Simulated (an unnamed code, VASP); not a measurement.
## Cross-check of TiAl35N36 (Ti_Al) between VASP and the unnamed code

One calculation is typed for both programs; each brings its own data sets. How far apart do they land? Of the first pair: The structure shown is the start of the unnamed-code relaxation below; VASP solves that cell, so the two are compared at the walk's first step.

Program: the unnamed code. Level of theory: plane waves, with VASP 6.6.1 beside it; r2SCAN. Results are calculated unless marked as measured.

## (1) The structure

The cell holds 72 atoms: 35 Al, 36 N and 1 Ti. Its edges and angles: a = 9.320 Å, b = 9.320 Å, c = 9.956 Å, α = 90.0°, β = 90.0°, γ = 120.0°. It derives from AlN (AlN (P6_3mc)). Nearest the centre at fractional (0.444, 0.556, 0.500): Ti72 at 0.05 Å, N56 at 1.86 Å, N40 at 1.89 Å, N52 at 1.90 Å, N55 at 1.91 Å, Al7 at 3.05 Å, Al18 at 3.06 Å, Al20 at 3.06 Å. The cell carries charge +1.

As a file:

```xyz
72
Lattice="9.3196 0.0000 0.0000 -4.6598 8.0710 0.0000 0.0000 0.0000 9.9565" Properties=species:S:1:pos:R:3 pbc="T T T"
Al    1.5494    0.9373    2.5142
Al   -0.0317    1.7656    4.9476
Al    1.5429    0.8979    7.4145
Al   -0.0051    1.7507    9.9273
Al   -0.0035    3.5466    2.4561
Al   -1.5159    4.4767    4.9419
Al   -0.0165    3.5650    7.4217
Al   -1.5966    4.5035    0.0113
Al   -1.5377    6.2774    2.5327
Al   -3.1433    7.1475    4.9951
Al   -1.5948    6.2956    7.4845
Al   -3.1160    7.1831    0.0443
Al    4.6570    0.9045    2.5345
Al    3.1001    1.7845    5.0230
Al    4.6632    0.9288    7.5016
Al    3.1211    1.8234    9.9151
Al    3.1229    3.6342    2.4890
Al    3.0621    3.6020    7.4809
Al    1.5840    4.5224    0.0043
Al    1.5042    6.2708    2.4924
Al    0.0426    7.1655    4.9990
Al    1.6024    6.2683    7.4618
Al    0.0323    7.2119    0.0021
Al    7.7469    0.8859    2.4404
Al    6.1725    1.7811    5.0007
Al    7.7556    0.9397    7.4866
Al    6.2575    1.7984    9.9301
Al    6.1808    3.6249    2.4907
Al    4.6946    4.4511    4.9889
Al    6.1698    3.5654    7.4508
Al    4.6434    4.4531    0.0319
Al    4.6677    6.3174    2.5141
Al    3.1374    7.2136    4.9736
Al    4.6182    6.2763    7.4911
Al    3.0905    7.1712    0.0433
N     1.5882    0.9038    4.4199
N    -0.0108    1.7836    1.8479
N     1.5254    0.9229    9.3308
N     0.0018    1.7631    6.8343
N     0.0231    3.5446    4.3974
N    -1.5321    4.5130    1.9304
N     0.0090    3.5442    9.3390
N    -1.6010    4.4985    6.8759
N    -1.5858    6.3123    4.3998
N    -3.1305    7.1870    1.9376
N    -1.5407    6.2785    9.3147
N    -3.1547    7.1617    6.8696
N     4.6355    0.8575    4.3657
N     3.1343    1.7904    1.9372
N     4.6233    0.8675    9.3807
N     3.1394    1.7890    6.8366
N     3.1446    3.6174    4.3963
N     1.5459    4.4842    1.8462
N     3.0949    3.5888    9.3145
N     1.5100    4.5077    6.8816
N     1.5901    6.2466    4.3710
N    -0.0490    7.1667    1.9020
N     1.5558    6.2327    9.3852
N     0.0159    7.2147    6.8987
N     7.7680    0.8709    4.4276
N     6.2064    1.8408    1.9108
N     7.8080    0.8975    9.3906
N     6.2207    1.8429    6.8721
N     6.1663    3.5727    4.3744
N     4.6957    4.4710    1.9280
N     6.1974    3.5443    9.3835
N     4.7087    4.4856    6.8839
N     4.6812    6.2518    4.3476
N     3.1017    7.1456    1.9364
N     4.6446    6.2315    9.3758
N     3.0699    7.1668    6.8407
Ti    1.5071    4.4737    4.9579
```

## (2) the unnamed code: relaxation, r2SCAN

The unnamed code runs on its PAW soft_1 files.

The two programs are compared at the cell with which this relaxation starts, whose forces are those of its first step.

input.yaml

```yaml
crystal:
  lattice:
    - [9.31956554, 9.0e-08, 0.0]
    - [-4.65978284, 8.07098046, 0.0]
    - [0.0, 0.0, 9.95647772]
  atoms:
    - { symbol: Al, position: [0.22222222, 0.11111111, 0.24960167] }
    - { symbol: Al, position: [0.11111111, 0.22222222, 0.49960167] }
    - { symbol: "N", position: [0.22222222, 0.11111111, 0.44039833] }
    - { symbol: "N", position: [0.11111111, 0.22222222, 0.19039833] }
    - { symbol: Al, position: [0.22222222, 0.11111111, 0.74960167] }
    - { symbol: Al, position: [0.11111111, 0.22222222, 0.99960167] }
    - { symbol: "N", position: [0.22222222, 0.11111111, 0.94039833] }
    - { symbol: "N", position: [0.11111111, 0.22222222, 0.69039833] }
    - { symbol: Al, position: [0.22222222, 0.44444444, 0.24960167] }
    - { symbol: Al, position: [0.11111111, 0.55555556, 0.49960167] }
    - { symbol: "N", position: [0.22222222, 0.44444444, 0.44039833] }
    - { symbol: "N", position: [0.11111111, 0.55555556, 0.19039833] }
    - { symbol: Al, position: [0.22222222, 0.44444444, 0.74960167] }
    - { symbol: Al, position: [0.11111111, 0.55555556, 0.99960167] }
    - { symbol: "N", position: [0.22222222, 0.44444444, 0.94039833] }
    - { symbol: "N", position: [0.11111111, 0.55555556, 0.69039833] }
    - { symbol: Al, position: [0.22222222, 0.77777778, 0.24960167] }
    - { symbol: Al, position: [0.11111111, 0.88888889, 0.49960167] }
    - { symbol: "N", position: [0.22222222, 0.77777778, 0.44039833] }
    - { symbol: "N", position: [0.11111111, 0.88888889, 0.19039833] }
    - { symbol: Al, position: [0.22222222, 0.77777778, 0.74960167] }
    - { symbol: Al, position: [0.11111111, 0.88888889, 0.99960167] }
    - { symbol: "N", position: [0.22222222, 0.77777778, 0.94039833] }
    - { symbol: "N", position: [0.11111111, 0.88888889, 0.69039833] }
    - { symbol: Al, position: [0.55555556, 0.11111111, 0.24960167] }
    - { symbol: Al, position: [0.44444444, 0.22222222, 0.49960167] }
    - { symbol: "N", position: [0.55555556, 0.11111111, 0.44039833] }
    - { symbol: "N", position: [0.44444444, 0.22222222, 0.19039833] }
    - { symbol: Al, position: [0.55555556, 0.11111111, 0.74960167] }
    - { symbol: Al, position: [0.44444444, 0.22222222, 0.99960167] }
    - { symbol: "N", position: [0.55555556, 0.11111111, 0.94039833] }
    - { symbol: "N", position: [0.44444444, 0.22222222, 0.69039833] }
    - { symbol: Al, position: [0.55555556, 0.44444444, 0.24960167] }
    - { symbol: Ti, position: [0.44444444, 0.55555556, 0.49960167] }
    - { symbol: "N", position: [0.55555556, 0.44444444, 0.44039833] }
    - { symbol: "N", position: [0.44444444, 0.55555556, 0.19039833] }
    - { symbol: Al, position: [0.55555556, 0.44444444, 0.74960167] }
    - { symbol: Al, position: [0.44444444, 0.55555556, 0.99960167] }
    - { symbol: "N", position: [0.55555556, 0.44444444, 0.94039833] }
    - { symbol: "N", position: [0.44444444, 0.55555556, 0.69039833] }
    - { symbol: Al, position: [0.55555556, 0.77777778, 0.24960167] }
    - { symbol: Al, position: [0.44444444, 0.88888889, 0.49960167] }
    - { symbol: "N", position: [0.55555556, 0.77777778, 0.44039833] }
    - { symbol: "N", position: [0.44444444, 0.88888889, 0.19039833] }
    - { symbol: Al, position: [0.55555556, 0.77777778, 0.74960167] }
    - { symbol: Al, position: [0.44444444, 0.88888889, 0.99960167] }
    - { symbol: "N", position: [0.55555556, 0.77777778, 0.94039833] }
    - { symbol: "N", position: [0.44444444, 0.88888889, 0.69039833] }
    - { symbol: Al, position: [0.88888889, 0.11111111, 0.24960167] }
    - { symbol: Al, position: [0.77777778, 0.22222222, 0.49960167] }
    - { symbol: "N", position: [0.88888889, 0.11111111, 0.44039833] }
    - { symbol: "N", position: [0.77777778, 0.22222222, 0.19039833] }
    - { symbol: Al, position: [0.88888889, 0.11111111, 0.74960167] }
    - { symbol: Al, position: [0.77777778, 0.22222222, 0.99960167] }
    - { symbol: "N", position: [0.88888889, 0.11111111, 0.94039833] }
    - { symbol: "N", position: [0.77777778, 0.22222222, 0.69039833] }
    - { symbol: Al, position: [0.88888889, 0.44444444, 0.24960167] }
    - { symbol: Al, position: [0.77777778, 0.55555556, 0.49960167] }
    - { symbol: "N", position: [0.88888889, 0.44444444, 0.44039833] }
    - { symbol: "N", position: [0.77777778, 0.55555556, 0.19039833] }
    - { symbol: Al, position: [0.88888889, 0.44444444, 0.74960167] }
    - { symbol: Al, position: [0.77777778, 0.55555556, 0.99960167] }
    - { symbol: "N", position: [0.88888889, 0.44444444, 0.94039833] }
    - { symbol: "N", position: [0.77777778, 0.55555556, 0.69039833] }
    - { symbol: Al, position: [0.88888889, 0.77777778, 0.24960167] }
    - { symbol: Al, position: [0.77777778, 0.88888889, 0.49960167] }
    - { symbol: "N", position: [0.88888889, 0.77777778, 0.44039833] }
    - { symbol: "N", position: [0.77777778, 0.88888889, 0.19039833] }
    - { symbol: Al, position: [0.88888889, 0.77777778, 0.74960167] }
    - { symbol: Al, position: [0.77777778, 0.88888889, 0.99960167] }
    - { symbol: "N", position: [0.88888889, 0.77777778, 0.94039833] }
    - { symbol: "N", position: [0.77777778, 0.88888889, 0.69039833] }
  host:
    repeats: [3, 3, 2]
    atoms:
      - { symbol: Al, position: [0.66666667, 0.33333333, 0.49920333] }
      - { symbol: Al, position: [0.33333333, 0.66666667, 0.99920333] }
      - { symbol: "N", position: [0.66666667, 0.33333333, 0.88079667] }
      - { symbol: "N", position: [0.33333333, 0.66666667, 0.38079667] }
total_charge: 1
basis:
  ecutwfc: 500
  xc_grid: 2
hamiltonian:
  xc: r2scan
  pseudopotentials: { kind: paw, paw: { folder: soft_1 } }
kpoints:
  mp_grid: { grid: [1, 1, 1], shift: [0.25, 0.25, 0.25] }
scf:
  occupations: { method: fixed }
  max_iter: 100
output:
  forces: true
  charged_corrections:
    epsilon: [4.49, 4.49, 4.72]
    static_epsilon: [8.15, 8.15, 9.65]
    defect_position: [0.444444, 0.555556, 0.499602]
relax:
  f_tol: 0.02
  max_steps: 80
  random_displacement: { amplitude: 0.05, seed: 7210 }
checkpoint:
  write: "../qp1.relax.run"
  compress: false
  write_wavefunctions: true
  write_every: 100000
```

Command:

```bash
$ dft run input.yaml --threads 4 --pin off --max-ram 7536MiB --backend cpu --events-out ev --progress --plain --runs-dir out
```

Numbers of over 12 decimals in the logs are rounded to 6 here.

Output:

```text
Engine: dft, aarch64-unknown-linux-gnu
Pseudopotentials: kind: paw
Pseudopotential: Al, paw, valence charge 3, recommended cutoff 500 eV (meta_gga), soft_1/Al.paw
Pseudopotential: N, paw, valence charge 5, recommended cutoff 500 eV (meta_gga), soft_1/N.paw
Pseudopotential: Ti, paw, valence charge 12, recommended cutoff 500 eV (meta_gga), soft_1/Ti.paw
Functional definition: r2SCAN
  parameter k0 = 0.174
  parameter k1 = 0.065
  parameter a1 = 4.9479
  exchange = r2scan_x(k0 = k0, k1 = k1, a1 = a1)
  correlation = r2scan_c
Crystal: 72 atoms, lattice volume = 748.907 Å³
Basis set: ecut = 500 eV, 18913 PW (Γ), exchange–correlation on 144×144×150 points (8 copies of the dense FFT grid, shifted against one another)
Bands: 220, of which v1, the nominal top of the filled ones, is band 148 counted from 1 (147 counted from 0)
Symmetry: 1 space group operations
k-points: 1
Non-local potential: Al, projectors of the file, l = 0: 2, l = 1: 2, l = 2: 1
Non-local potential: N, projectors of the file, l = 0: 2, l = 1: 2, l = 2: 1
Non-local potential: Ti, projectors of the file, l = 0: 3, l = 1: 2, l = 2: 3, l = 3: 1
PAW form: soft (Blöchl's): semilocal exchange-correlation on the pseudo side does not see the compensation charge
PAW frozen core: Al, regenerated for the run's functional (the file was generated under x = pbe(κ = 0.804, μ = 0.219515), c = pbe(β = 0.066725))
PAW frozen core: N, regenerated for the run's functional (the file was generated under x = pbe(κ = 0.804, μ = 0.219515), c = pbe(β = 0.066725))
PAW frozen core: Ti, regenerated for the run's functional (the file was generated under x = pbe(κ = 0.804, μ = 0.219515), c = pbe(β = 0.066725))
PAW one-centre angular grid: Al, 302 points (default); XC on 160 Gauss nodes
PAW one-centre angular grid: N, 302 points (default); XC on 160 Gauss nodes
PAW one-centre angular grid: Ti, 590 points (default); XC on 160 Gauss nodes
Initial density: superposition of atomic densities (chi_scale 0.1, normalization cell, long waves kept (reshape's long-wave potential 0.23 eV rms))
Initial wavefunctions: pseudopotential atomic-orbital guess
Functional: x = r2scan, c = r2scan; τ floored in thin density (d = 2e-4 eV/Å³)
SCF iter   1: F=—  HF=-35436.554352 eV  |F-HF|=—  |Δ(HF+E_count)|=         —  Δρ=1.36e-1  dr2=1.73e2  dr2_τ=1.95e1  ethr=3.10e-3  ⟨swp⟩=5.0  Hψ=746  notcnv=0  defer=70
preconditioner: auto → Resta (q_TF=auto, 2.337 Å⁻¹)  ε∞=3.4  [insulator: Δε(μ)=2.664 eV  Ē_g=14.798 eV  n_scr=162 (ndim 8)  ℏωp=23.0 eV  f_vac=0.000  ε∞_Penn≈3.4]
SCF iter   2: F=—  HF=-35393.289635 eV  |F-HF|=—  |Δ(HF+E_count)|=    4.33e1  Δρ=4.74e-2  dr2=1.28e1  dr2_τ=3.74e0  ethr=3.10e-3  ⟨swp⟩=4.0  Hψ=527  notcnv=0  defer=70
SCF iter   3: F=—  HF=-35396.999810 eV  |F-HF|=—  |Δ(HF+E_count)|=    3.71e0  Δρ=2.44e-2  dr2=3.13e0  dr2_τ=1.83e-1  ethr=3.10e-3  ⟨swp⟩=4.0  Hψ=306  notcnv=0  defer=70
SCF iter   4: F=—  HF=-35397.743340 eV  |F-HF|=—  |Δ(HF+E_count)|=   7.44e-1  Δρ=1.68e-2  dr2=3.12e0  dr2_τ=1.84e-1  ethr=1.06e-3  ⟨swp⟩=3.0  Hψ=383  notcnv=0  defer=70
SCF iter   5: F=—  HF=-35397.296614 eV  |F-HF|=—  |Δ(HF+E_count)|=   4.47e-1  Δρ=2.66e-3  dr2=5.93e-2  dr2_τ=7.50e-3  ethr=1.05e-3  ⟨swp⟩=3.0  Hψ=308  notcnv=0  defer=70
SCF iter   6: F=—  HF=-35397.291126 eV  |F-HF|=—  |Δ(HF+E_count)|=   5.49e-3  Δρ=7.56e-4  dr2=3.18e-3  dr2_τ=2.97e-4  ethr=2.00e-5  ⟨swp⟩=3.0  Hψ=304  notcnv=0  defer=70
SCF iter   7: F=—  HF=-35397.291811 eV  |F-HF|=—  |Δ(HF+E_count)|=   6.84e-4  Δρ=2.38e-4  dr2=5.33e-4  dr2_τ=3.86e-5  ethr=1.07e-6  ⟨swp⟩=2.0  Hψ=368  notcnv=0  defer=70
SCF iter   8: F=—  HF=-35397.291764 eV  |F-HF|=—  |Δ(HF+E_count)|=   4.67e-5  Δρ=6.76e-5  dr2=4.40e-5  dr2_τ=3.30e-6  ethr=1.80e-7  ⟨swp⟩=2.0  Hψ=301  notcnv=0  defer=70
SCF iter   9: F=-35397.291755 eV  HF=-35397.291758 eV  |F-HF|=2.29e-6  |Δ(HF+E_count)|=   6.04e-6  Δρ=2.01e-5  dr2=3.40e-6  dr2_τ=2.95e-7  ethr=3.38e-9  ⟨swp⟩=4.0  Hψ=538  notcnv=0
SCF 1 converged in 9 iterations: F = -35397.291755 eV  dr2 = 3.40e-6
  greatest PAW one-centre occupation: 1.000 electrons in one spin orbital (limit 2), on the Ti atom at site 33 (counted from 0), in its partial waves of l = 0
relax step   1: F+E_penalty+E_count = -35397.29175543 eV  Δ(F+E_penalty+E_count) = +0.000e0 eV  max|allowed force component| = 2.321e0 eV/Å  Δτ_max = 0.0000 Å  (9 SCF iters, dr2 threshold 1.00e-5 eV, accepted)
Initial density: handed on by an earlier stage of this run
Initial wavefunctions: those handed on with the density
iter 1 solved again at ethr=1.25e-4 eV; its pass at ethr=3.10e-3 eV (dr2=3.70e-1 eV) is discarded
SCF iter   1: F=—  HF=-35398.962740 eV  |F-HF|=—  |Δ(HF+E_count)|=         —  Δρ=6.11e-3  dr2=3.74e-1  dr2_τ=1.07e0  ethr=1.25e-4  ⟨swp⟩=1.0  Hψ=696  notcnv=0  defer=68
[...]
max |Σ_I F_I| component: 3.70e-2 eV/Å
--- Charged-cell corrections in eV (Makov–Payne, q = +1.000 e, ε = [8.150, 8.150, 9.650]) ---
  F (periodic)     = -35399.402947  (uncorrected; the corrections below are reported, never added to it)
  E_corr1          = +0.262777  (monopole, q²α_M/2ε̄L, of the cell on which ε is isotropic)
  F Makov-Payne    = -35399.140170  (F + E_corr1; no measured alignment; for a localised charge, not one spread in a band: unchecked)
  no potential alignment in this run, which stands beside a crystal: run the host's input off dft write-host-input, and read the two finished runs by dft place-levels (neither reads a slab, a wire or a sheet, whose cell leaves a vacuum)
--- Band table (eV) ---
  k-point 0: bands = [... 144 lower, 6.6277, 6.6605, 6.7215, 6.8168, 10.7176, 10.7482, 11.3361, 11.4537, ... 68 higher]
--- Relaxed structure (5 steps of the walk, 5 accepted, 0 SCFs on fresh bases) ---
  F+E_penalty+E_count = -35399.40294733 eV   max|allowed force component| = 1.447e-2 eV/Å
  atoms:
    - { symbol: Al, position: [0.221578, 0.110691, 0.249701] }
    - { symbol: Al, position: [0.107914, 0.218324, 0.500844] }
    - { symbol: N, position: [0.221672, 0.111482, 0.440739] }
    - { symbol: N, position: [0.110641, 0.221674, 0.190811] }
    - { symbol: Al, position: [0.221437, 0.110511, 0.750783] }
    - { symbol: Al, position: [0.110262, 0.221369, 1.000055] }
    - { symbol: N, position: [0.221492, 0.111137, 0.940866] }
    - { symbol: N, position: [0.110817, 0.222039, 0.690661] }
    - { symbol: Al, position: [0.219748, 0.443455, 0.246116] }
    - { symbol: Al, position: [0.108246, 0.557067, 0.501021] }
    - { symbol: N, position: [0.217566, 0.442818, 0.439549] }
    - { symbol: N, position: [0.110644, 0.555600, 0.190667] }
    - { symbol: Al, position: [0.218222, 0.442574, 0.751852] }
    - { symbol: Al, position: [0.110311, 0.555998, 0.999980] }
    - { symbol: N, position: [0.221912, 0.444703, 0.941455] }
    - { symbol: N, position: [0.110886, 0.555388, 0.690782] }
    - { symbol: Al, position: [0.221510, 0.777920, 0.249675] }
    - { symbol: Al, position: [0.110525, 0.888928, 0.500198] }
    - { symbol: N, position: [0.221533, 0.777941, 0.440720] }
    - { symbol: N, position: [0.110750, 0.888710, 0.190952] }
    - { symbol: Al, position: [0.221471, 0.777990, 0.750820] }
    - { symbol: Al, position: [0.110586, 0.888848, 1.000281] }
    - { symbol: N, position: [0.221499, 0.777962, 0.940861] }
    - { symbol: N, position: [0.110774, 0.888675, 0.690498] }
    - { symbol: Al, position: [0.555408, 0.111108, 0.249559] }
    - { symbol: Al, position: [0.442538, 0.217943, 0.501059] }
    - { symbol: N, position: [0.555348, 0.111214, 0.440476] }
    - { symbol: N, position: [0.443906, 0.221484, 0.190695] }
    - { symbol: Al, position: [0.555573, 0.111244, 0.750833] }
    - { symbol: Al, position: [0.443466, 0.221291, 1.000001] }
    - { symbol: N, position: [0.554976, 0.111241, 0.940855] }
    - { symbol: N, position: [0.444088, 0.221905, 0.690781] }
    - { symbol: Al, position: [0.556231, 0.443221, 0.246000] }
    - { symbol: Ti, position: [0.444200, 0.555244, 0.496625] }
    - { symbol: N, position: [0.557225, 0.442177, 0.439564] }
    - { symbol: N, position: [0.444213, 0.555257, 0.193108] }
    - { symbol: Al, position: [0.556947, 0.442518, 0.751929] }
    - { symbol: Al, position: [0.444012, 0.555490, 1.000539] }
    - { symbol: N, position: [0.554807, 0.444660, 0.941504] }
    - { symbol: N, position: [0.444280, 0.555263, 0.690326] }
    - { symbol: Al, position: [0.555999, 0.779724, 0.246158] }
    - { symbol: Al, position: [0.442400, 0.891216, 0.501036] }
    - { symbol: N, position: [0.556640, 0.781923, 0.439594] }
    - { symbol: N, position: [0.443817, 0.888786, 0.190664] }
    - { symbol: Al, position: [0.556916, 0.781280, 0.751851] }
    - { symbol: Al, position: [0.443456, 0.889166, 0.999979] }
    - { symbol: N, position: [0.554781, 0.777587, 0.941455] }
    - { symbol: N, position: [0.444094, 0.888596, 0.690789] }
    - { symbol: Al, position: [0.888282, 0.111195, 0.249681] }
[...]
- { symbol: Al, position: [0.888343, 0.444053, 0.249562] }
    - { symbol: Al, position: [0.781499, 0.556909, 0.501070] }
    - { symbol: N, position: [0.888238, 0.444122, 0.440487] }
    - { symbol: N, position: [0.777992, 0.555591, 0.190722] }
    - { symbol: Al, position: [0.888253, 0.443895, 0.750838] }
    - { symbol: Al, position: [0.778182, 0.555992, 1.000006] }
    - { symbol: N, position: [0.888258, 0.444494, 0.940859] }
    - { symbol: N, position: [0.777533, 0.555335, 0.690793] }
    - { symbol: Al, position: [0.888766, 0.777895, 0.249704] }
    - { symbol: Al, position: [0.781143, 0.891544, 0.500860] }
    - { symbol: N, position: [0.887964, 0.777767, 0.440757] }
    - { symbol: N, position: [0.777798, 0.888843, 0.190835] }
    - { symbol: Al, position: [0.888941, 0.778012, 0.750787] }
    - { symbol: Al, position: [0.778091, 0.889208, 1.000073] }
    - { symbol: N, position: [0.888308, 0.777949, 0.940870] }
    - { symbol: N, position: [0.777455, 0.888666, 0.690665] }
```

The job ended after 79 s (4 threads of Arm Neoverse V1, shared host; peak memory 1.7 GiB).

(Part 1 of 3 ends here.)

[Lines on the potential files, build, host, timing and source positions are cut from VASP's logs without a mark.]

[Logs are printed without paths, hosts, clocks, repeated set-up lines and the standing remarks that a program may print on its own settings, such as how far it seeks lower states.]

[Hosts, paths, dates, database ids (printed as entryN), source tags and the programs' standing remarks are cut or masked in the printed files.]

[VASP runs that did not converge can be left out without a line of their own.]
